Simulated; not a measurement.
Input of a run:

The input input.yaml:

```yaml
crystal:
  lattice:
    - [3.0560497016, 0.0, 0.0]
    - [-1.5280248508, 2.6466166768, 0.0]
    - [0.0, 0.0, 4.63895685]
  atoms:
    - { symbol: Mo, position: [0.6666666667, 0.3333333333, 0.75023157] }
    - { symbol: Mo, position: [0.3333333333, 0.6666666667, 0.24976843] }
    - { symbol: C, position: [0.0, 0.0, 0.5] }
hamiltonian:
  xc: lda
  pseudopotentials: { kind: paw }
kpoints:
  mp_grid: { grid: [10, 10, 6] }
scf:
  occupations: { method: fermi_dirac, width: 0.05 }
output:
  forces: true
  stress: true
  eigenvalues: true
  write_density: true
  write_potential: true
  elf: true
  volumetric_format: npy
relax:
  f_tol: 0.01
  max_steps: 40
  cell: { stress_tol: 0.05 }
```

Potentials or basis: built-in PAW.

Run with:

```sh
$ dft run input.yaml --threads 2 --pin off --max-ram 5632MiB --backend cpu --events-out ev --progress --plain --runs-dir out
```

Question: Estimate the relaxed volume.

Answer: 12.06 Å³/atom.

Question: Predict the space group after relaxing (to 0.05 Å).

Answer: P-3m1 (No. 164).

Question: What does it give for the relaxed cell?

Answer: a = 3.010 Å, b = 3.010 Å, c = 4.614 Å, α = 90.00°, β = 90.00°, γ = 120.00°.

Question: Estimate the band gap on the k mesh.

Answer: None (metal or under the smearing width).

Final structure:
```cif
data_structure
_symmetry_space_group_name_H-M 'P 1'
_symmetry_Int_Tables_number 1
_cell_length_a 3.0095
_cell_length_b 3.0095
_cell_length_c 4.6137
_cell_angle_alpha 90.000
_cell_angle_beta 90.000
_cell_angle_gamma 120.000
_cell_volume 36.19
loop_
_atom_site_label
_atom_site_type_symbol
_atom_site_fract_x
_atom_site_fract_y
_atom_site_fract_z
_atom_site_occupancy
Mo1 Mo 0.66667 0.33333 0.75145 1
Mo2 Mo 0.33333 0.66667 0.24855 1
C1 C 0.00000 0.00000 0.50000 1
```

Caveat: the PAW data sets come from PBE, with cores solved anew for the run's functional, which leaves a small shift of forces and pressure.

The LDA cell relaxation behind this (3 atoms in its input) took 7.9 s (wall time) on 2 threads of Intel Xeon 6975P-C (Granite Rapids), with a peak memory of 0.43 GiB. The host was shared, so the time is rough. The program was a development build.
